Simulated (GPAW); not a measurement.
Input of a GPAW 26.7.0 run:

run.py

```python
from ase import Atoms
from ase.filters import FrechetCellFilter
from ase.io import write
from ase.optimize import BFGS
from gpaw import GPAW, PW, setup_paths

setup_paths.insert(0, '.')

atoms = Atoms(['W', 'C'],
              cell=[[2.9065, 0.0, 0.0],
                    [-1.45325, 2.5171028361, 0.0],
                    [0.0, 0.0, 2.8366]],
              scaled_positions=[[0.0, 0.0, 0.0],
                                [0.6666666667, 0.3333333333, 0.5]],
              pbc=True)

calc = GPAW(mode=PW(800),
            xc='GGA_X_PBEINT+GGA_C_PBEINT',
            kpts={'size': (7, 7, 7), 'gamma': True},
            occupations={'name': 'fermi-dirac', 'width': 0.05},
            nbands=19,
            convergence={'density': 1e-06, 'energy': 1e-06, 'eigenstates': 1e-10},
            maxiter=150,
            txt='gpaw.txt')
atoms.calc = calc
opt = BFGS(FrechetCellFilter(atoms), trajectory='relax.traj', logfile='-')
done = opt.run(fmax=0.02, steps=100)
calc.write('gs.gpw')
write('result.traj', atoms)
print('Converged:', done)
print('Cell:', atoms.cell.cellpar().round(4))
print('Volume:', round(atoms.get_volume(), 4))
print(atoms.get_scaled_positions().round(5))
```

Potentials or basis: PAW data sets generated in the run's folder for this functional, pw.

The run is started by

```console
$ gpaw-setup -f GGA_X_PBEINT+GGA_C_PBEINT C W
$ OMP_NUM_THREADS=1 python run.py
```

Problem. Estimate the band gap on the k mesh.

Solution. None (metal or under the smearing width).

Problem. Estimate the relaxed volume.

Solution. 10.35 Å³/atom.

Problem. What does it give for the space group after relaxing (to 0.05 Å)?

Solution. P-6m2 (No. 187).

Problem. Predict the relaxed cell.

Solution. a = 2.904 Å, b = 2.904 Å, c = 2.834 Å, α = 90.00°, β = 90.00°, γ = 120.00°.

Step by step:
| step | energy change (eV) | largest force (eV/Å) | pressure (GPa) | volume (Å³) |
| --- | --- | --- | --- | --- |
| 1 | 0.0000 | 0.0000 | -1.23 | 20.75 |
| 2 | -0.0002 | 0.0000 | -0.53 | 20.72 |
| 3 | -0.0001 | 0.0000 | 0.00 | 20.69 |

Caveat: the real-space grid changes only in steps as the cell moves. Spin-orbit coupling is left out, which matters for the levels of W.

A run of the PBEint cell relaxation behind this (2 atoms in its input) took 36 s of wall time on one thread of Intel Xeon Platinum 8259CL (Skylake/Cascade Lake). The host was shared with other jobs, which can slow a run.
